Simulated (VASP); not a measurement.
Here is a VASP 6.6.1 calculation.

File INCAR:

```
  PREC = Accurate
  ENCUT = 520
  EDIFF = 1E-6
  ISMEAR = 0
  SIGMA = 0.1
  LREAL = F
  LASPH = T
  NELM = 100
  ALGO = Fast
  ISIF = 2
  LWAVE = F
  LCHARG = T
  GGA = PE
  LELF = T
  LVHAR = T
  NBANDS = 35
```

KPOINTS

```
Automatic mesh
0
Gamma
  6 6 2
```

POSCAR

```
Hf2S
1.0
    3.3742737800      0.0000000000      0.0000000000
   -1.6871368900      2.9222068800      0.0000000000
    0.0000000000      0.0000000000     11.7174072300
Hf S
4 2
Direct
    0.6666666900      0.3333333400      0.8998116300
    0.3333333400      0.6666666900      0.3998116300
    0.6666666900      0.3333333400      0.6001883700
    0.3333333400      0.6666666900      0.1001883600
    0.0000000000      0.0000000000      0.7500000000
    0.0000000000      0.0000000000      0.2500000000
```

Potentials or basis: VASP PAW PBE potentials, release 64 (Hf_pv, S).

Run with:

```console
$ cat potpaw_PBE.64/Hf_pv/POTCAR potpaw_PBE.64/S/POTCAR > POTCAR
$ mpirun -np 1 vasp_std > vasp.out
```

What does it give for the band gap on the k mesh?

None (metal or under the smearing width).

Predict the largest force.

0.136 eV/Å.

Predict the pressure.

1.5 GPa.

Forces on the atoms (eV/Å):
```
Hf   0.000  0.000 -0.136
Hf   0.000  0.000 -0.136
Hf   0.000  0.000  0.136
Hf   0.000  0.000  0.136
S    0.000  0.000  0.000
S    0.000  0.000  0.000
```

The run has no spin-orbit coupling, so splittings on Hf are missing.

The PBE single point behind this (6 atoms in its input) took 83 s of wall time on one MPI rank of Intel Xeon Platinum 8488C (Sapphire Rapids). The host was shared with other jobs.
